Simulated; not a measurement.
Input and command of a plane-wave DFT calculation:

```yaml
crystal:
  lattice:
    - [0.0, 3.6075, 3.6075]
    - [3.6075, 0.0, 3.6075]
    - [3.6075, 3.6075, 0.0]
  atoms:
    - { symbol: "Y", position: [0.5, 0.5, 0.5] }
    - { symbol: "Y", position: [0.75, 0.75, 0.75] }
    - { symbol: Co, position: [0.125, 0.125, 0.125], spin: 3.0 }
    - { symbol: Co, position: [0.625, 0.125, 0.125], spin: 3.0 }
    - { symbol: Co, position: [0.125, 0.125, 0.625], spin: 3.0 }
    - { symbol: Co, position: [0.125, 0.625, 0.125], spin: 3.0 }
basis:
  ecutwfc: 420
kpoints:
  mp_grid: { grid: [8, 8, 8] }
hamiltonian:
  xc: pbe
scf:
  occupations: { method: gaussian, width: 0.1 }
  lower_state_search: "off"
output:
  forces: true
  stress: true
  eigenvalues: true
  populations: true
magnetization:
  spin_polarized: true
relax:
  adjacent_minimum: "off"
  f_tol: 0.01
  max_steps: 60
  cell: { stress_tol: 0.05 }
```

```bash
dft run input.yaml --threads 1 --pin off --max-ram 2560MiB --backend cpu --events-out ev --progress --plain --runs-dir out
```

Processor: Arm Neoverse V1, 1 thread, on a host shared with other jobs.

Estimate time, memory and problem size.

About 120 s on 1 thread of Arm Neoverse V1, on a shared host, peak memory 0.56 GiB. It solves 62 bands at 29 k points (the mesh reduced by the symmetry that the task leaves, which can be less than the crystal's) with about 1807 plane waves (on the last cell), in 41 SCF iterations over 4 ionic steps.
